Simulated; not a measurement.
**NaF: enthalpy against pressure**

NaF, Fm-3m, a = 4.700 Å. The program: PBE, PAW, 420 eV, Γ-centred 8×8×8 mesh on 2 atoms, Gaussian smearing 0.02 eV; no spin polarisation. Cell and atoms are relaxed at each pressure, and no other structure is tried, so the rows at high pressure may lie past a change of phase. y is the enthalpy over the state at zero pressure; there V0 = 12.978 Å³/atom. The pressures are the targets, met within 0.06 GPa.

| P (GPa) | y (eV/atom) |
| --- | --- |
| -1.0 | -0.0820 |
| 0.0 | 0.0000 |
| 1.0 | 0.0802 |
| 4.0 | 0.3117 |
| 12.0 | ? |
| 25.0 | 1.7128 |
| 50.0 | 3.1264 |
| 90.0 | 5.1049 |

**Question.** Fit y = c1 P + c2 P² + c3 P³ to the other rows, say what c1 and c2 mean, and predict the missing value.

**Answer.** Least squares on the rows shown. y = 0.076917 P − 0.00036864 P² + 1.6031×10⁻⁶ P³. Since dH/dP = V, c1 is V0: 0.076917 eV/GPa × 160.2 = 12.322 Å³ against 12.978; c2 = −V0/(2B0) gives B0 = 104 GPa, where a Birch–Murnaghan fit to the volumes of the same runs (not shown) gives 45 GPa. The volume falls by 43 % over the range, most steeply at the start, which a cubic can't follow: here c1 isn't V0 and c2 doesn't give B0. Above P = −c2/(3 c3) = 77 GPa the cubic's slope, the volume, would rise with pressure, so the form fails there. With a term in P⁴ added, the coefficient of P becomes 0.08049, 5 % more, which shows how far this figure hangs on the form. At P = 12.0 the fit asked for gives 0.8727 eV/atom. The run gave 0.8812 eV/atom, so the fit is 0.0085 eV/atom too low, within twice the rms miss on the fitted rows (0.0051 eV/atom).

The mesh isn't the same in all rows (8×8×8, 10×10×10).

Cost: 16 of the runs behind this (inputs of 2 atoms) took 0.55 to 10 s of wall time each (median 2.6 s), on 1 to 4 threads of Arm Neoverse V2 (where recorded). For example: PBE cell relaxation, 0.55 s on 4 threads. Launch command of the longest: `dft run input.yaml --threads 1 --pin off --max-ram 1331MiB --backend cpu --events-out ev --progress --plain --runs-dir out`. Some hosts were shared, and the program was a development build.
